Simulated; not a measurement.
# SrC$_{2}$: the gap against volume

SrC$_{2}$, C2/c, a = 6.955 Å, b = 4.368 Å, c = 7.727 Å, β = 107.5°. The structure is a COD entry; whether it is the stable form wasn't checked. The program: PBEsol, PAW, 420 eV, Γ-centred 8×8×4 mesh on 6 atoms, Gaussian smearing 0.02 eV; no spin polarisation. Shape and atoms are relaxed at each volume; x = ln(V/V0) with V0 = 18.652 Å³/atom. The gap is read at the mesh points alone.

```
      x gap y (eV)
-0.0619       1.777
-0.0305           ?
 0.0000       2.026
 0.0296       2.159
 0.0583       2.313
```

Problem. Fit a straight line to the other rows, give the volume deformation potential of the gap and its pressure coefficient, and predict the missing gap. B0 = 45.1 GPa.

Solution. Means x = 0.006500, y = 2.0688; Σ(Δx)² = 0.007938, ΣΔxΔy = 0.03497; the slope is their ratio. y = 2.0401 + 4.4056 x. The slope is the deformation potential a = dE_g/d ln V = 4.41 eV, and dE_g/dP = −a/B0 = -97.7 meV/GPa. At x = -0.0305 the fit asked for gives 1.906 eV. The run gave 1.897 eV, so the fit is 0.009 eV too high, within the rms miss on the fitted rows (0.013 eV).

Semilocal functionals give gaps under the measured ones; changes of the gap mostly carry over better.

Wall times with 6 atoms in the input, where recorded: PBEsol cell relaxation, 86 s on one thread of Intel Xeon Platinum 8259CL (Skylake/Cascade Lake); PBEsol fixed-volume relaxation (7 runs), 88 s to 2.2 min each on one thread of Arm Neoverse V1. This isn't a like-for-like benchmark. The hosts were shared, and the program was a development build.
